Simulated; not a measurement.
# Equation of state of TiNi under LDA

It takes space group Pm-3m (No. 221, cubic). Conventional cell: a = 2.988 Å, b = 2.988 Å, c = 2.988 Å, α = 90.00°, β = 90.00°, γ = 90.00°. Ni (site symmetry m-3m) has 8 Ti at 2.59 Å as nearest neighbours. Ti (site symmetry m-3m) is surrounded by 8 Ni at 2.59 Å.

The cell comes from a database or a generator and needn't be the stable form of this composition.

The cell was scaled at fixed shape and fractions and run with an electronic-structure code, all-electron LAPW, scalar-relativistic; LDA, k mesh 9 × 9 × 9 on the cell of 2 atoms, fermi-dirac occupations of 0.05 eV, collinear spin, ferromagnetic start, no spin-orbit coupling. Energies are those that the program minimises, any entropy of the smearing included. For a metal such a mesh isn't converged to the digits shown. The moments vanished.

```tsv
V (Å³/atom)	energy over the lowest row (meV/atom)
12.5392	0.00
12.8060	0.03
13.0727	?
13.3395	18.37
13.6063	35.42
13.8731	57.01
14.1399	82.63
```

Fit the third-order Birch-Murnaghan form, give V0, B0 and B′, and predict the energy left open.

With y = (V0/V)^(2/3), E = E0 + (9 V0 B0/16) [(y - 1)³ B′ + (y - 1)² (6 - 4y)]. Least squares through the rows shown give V0 = 12.6702 Å³/atom, E0 = -0.82 meV, B0 = 190.6 GPa (1 eV/Å³ = 160.218 GPa) and B′ = 4.31, with a largest miss of 0.03 meV. At V = 13.0727 the form with these constants gives 6.38 meV; the run gave 6.38 meV an atom.

The fitted minimum lies at a smaller volume than the listed cell, whose 13.3395 Å³/atom sits 18.37 meV/atom above the lowest row. It is also more compact and stiffer than B2 TiNi is known to be from experiment, the usual mark of LDA overbinding: the shortened bonds raise the bulk modulus as well. The resistance to volume change probably comes from hybridised Ti and Ni d states, whose bonding part is largely filled, set against the kinetic-energy and overlap repulsion that grows on compression. The same hybridisation fills and broadens the Ni d states, which plausibly explains why the ferromagnetic start loses its moment, in line with the known absence of magnetic order in this alloy.

The recovered energy at 13.0727 Å³/atom confirms a smooth interpolation, but only one row lies below V0, so B′ is a weak guide to behaviour under strong compression. Nor does a high bulk modulus rule out the soft shear and shuffle modes that drive the martensitic transformation, since uniform scaling never probes them.

Time and hardware: a run of the LDA equation of state behind this (2 atoms in its input) needed 50 s (wall time) on 2 threads of Intel Xeon 6975P-C (Granite Rapids). The host was shared, and the program was a development build.
